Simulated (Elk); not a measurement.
**Core levels of BiPt**

```
Bi Pt
1.0
     4.38230    0.00000    0.00000
    -2.19115    3.79518    0.00000
     0.00000    0.00000    5.53421
Bi Pt
2 2
Cartesian
  0.0000 2.5301 1.3836
  2.1911 1.2651 4.1507
  0.0000 0.0000 2.7671
  0.0000 0.0000 0.0000
```

Atom numbers follow the list: Bi1, Bi2, Pt3, Pt4.

Structure from Materials Project entry mp-1066078 (possibly hypothetical), not relaxed further.

Theory: DFT, PBE, all-electron APW+lo, Dirac cores, scalar-relativistic bands (Elk 11.2.3 with local patches).

Sampling and basis: a Γ-centred 9×9×6 k mesh, Fermi–Dirac smearing of 0.0272 eV, R·Kmax = 8 on the mean sphere radius, lmax = 10, no spin polarisation; no run of a second program bears this one out, and levels, gaps and moments can depend on Elk's basis and start.

Levels are Kohn–Sham eigenvalues in eV below the Fermi level. Cores are solved by the Dirac equation on point nuclei, without Breit or QED terms; the bands are scalar-relativistic. These are initial-state values: measured binding energies are usually larger (except deep s levels of the heaviest atoms), while splittings and shifts carry over better.

Bi1 (sphere radius 2.41 bohr, 80.13 e inside): 1s 90518.8, 2s 16245.4, 2p1/2 15605.6, 2p3/2 13285.4, 3s 3917.7, 3p1/2 3629.2, 3p3/2 3109.7, 3d3/2 2638.2, 3d5/2 2528.0, 4s 895.97, 4p1/2 770.60, 4p3/2 642.57, 4d3/2 439.02, 4d5/2 415.13, 4f5/2 151.00, 4f7/2 145.51, 5s 153.15, 5p1/2 109.74, 5p3/2 85.10
Pt3 (sphere radius 2.41 bohr, 76.22 e inside): 1s 78312.8, 2s 13744.5, 2p1/2 13171.2, 2p3/2 11441.9, 3s 3226.0, 3p1/2 2969.1, 3p3/2 2588.9, 3d3/2 2162.1, 3d5/2 2080.2, 4s 690.77, 4p1/2 581.84, 4p3/2 491.30, 4d3/2 313.14, 4d5/2 296.30, 5s 98.26

Task: What are the spin–orbit splittings of the core shells of Pt3?

Result: 2p 1729.3 eV, 3p 380.2 eV, 3d 81.9 eV, 4p 90.5 eV, 4d 16.8 eV.

Timing: the Elk run behind this (4 atoms in its input) needed 4 min of wall time on one thread (processor not recorded).
